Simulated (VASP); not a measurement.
## TiRh under changes of volume

One of the cells (14.150 Å³/atom); the others are scaled copies at fixed shape and fractional positions:

```
CELL_PARAMETERS angstrom
3.04737 0.00000 0.00000
0.00000 3.04737 0.00000
0.00000 0.00000 3.04737
ATOMIC_POSITIONS crystal
Rh 0.00000 0.00000 0.00000
Ti 0.50000 0.50000 0.50000
```

The cell comes from a database or a generator and needn't be the stable form of this composition.

```yaml
Program: VASP 6.6.1
Functional: LDA
Potentials_or_basis: VASP PAW LDA potentials, release 64 (Rh_pv, Ti_sv)
Cutoff: 520 eV
k_mesh: 8 × 8 × 8
Occupations: fermi-dirac, width 0.05 eV
Spin: no spin polarisation
```

```csv
volume (Å³/atom),energy over the lowest point (meV/atom),pressure (GPa)
13.584,?,?
13.867,4.29,4.7
14.150,0.00,0.0
14.433,3.60,-4.2
14.716,14.29,-8.0
```

Task: What does the run at 13.584 Å³/atom give?

Result: Energy over the lowest point 17.37 meV/atom; pressure 9.9 GPa.

Worked out: A Birch-Murnaghan fit of order 2 (a polynomial in V^(-2/3)) to the other rows has its minimum at 14.16 Å³/atom with B0 = V·E''(V) = 222 GPa. It gives 17.26 meV/atom at 13.584 Å³/atom, against the run's 17.37, and -dE/dV = 10.0 GPa, against 9.9.

Energies are extrapolated to zero smearing.

Run times: 4 timed runs behind this (LDA equation of state; inputs of 2 atoms) took 6.5 to 6.6 s of wall time each, on one MPI rank of Intel Xeon Platinum 8559C (Emerald Rapids). Launch command: `mpirun -np 1 vasp_std > vasp.out`. The hosts were shared with other jobs.
